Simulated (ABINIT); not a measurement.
InTe:

```xyz
2
Lattice="0.0000 3.0800 3.0800 3.0800 0.0000 3.0800 3.0800 3.0800 0.0000" Properties=species:S:1:pos:R:3 pbc="T T T"
Te    3.0800    3.0800    3.0800
In    0.0000    0.0000    0.0000
```

Base run:

| Property | Result |
| --- | --- |
| Program | ABINIT 10.8.3 (patched build) |
| Functional | PW91 |
| Potentials or basis | JTH PAW PBE v2.0 |
| Cutoff | 599 eV |
| k mesh | 8 × 8 × 8 |
| Occupations | fermi-dirac, width 0.05 eV |
| Spin | spin-orbit coupling, no magnetisation |

Its results: band gap on the k mesh none (metal or under the smearing width); pressure 3.0 GPa.

Task: After a change of settings the same cell gave: band gap on the k mesh none (metal or under the smearing width); pressure -0.8 GPa. Which change was it?
A. functional from PW91 to SOGGA
B. functional from PW91 to PBE; spin from spin-orbit coupling, no magnetisation to no spin polarisation
C. functional from PW91 to rPW86PBE; spin from spin-orbit coupling, no magnetisation to no spin polarisation

Result: A.

SOGGA binds more tightly than PW91, so the same cell stands under less pressure.

Caveats: the PAW data sets were made with another functional, which shifts forces and pressure a little.

Wall times with 2 atoms in the input: PBE single point, 26 s; rPW86PBE band structure, 90 s; PW91 band structure with spin-orbit coupling, 6.3 min; SOGGA band structure with spin-orbit coupling, 6.4 min. They ran on one thread of Arm Neoverse V1. Launch command: `abinit run.abi > log 2>&1`. Each time covers all that its run computed. The hosts were shared, so the times are rough.
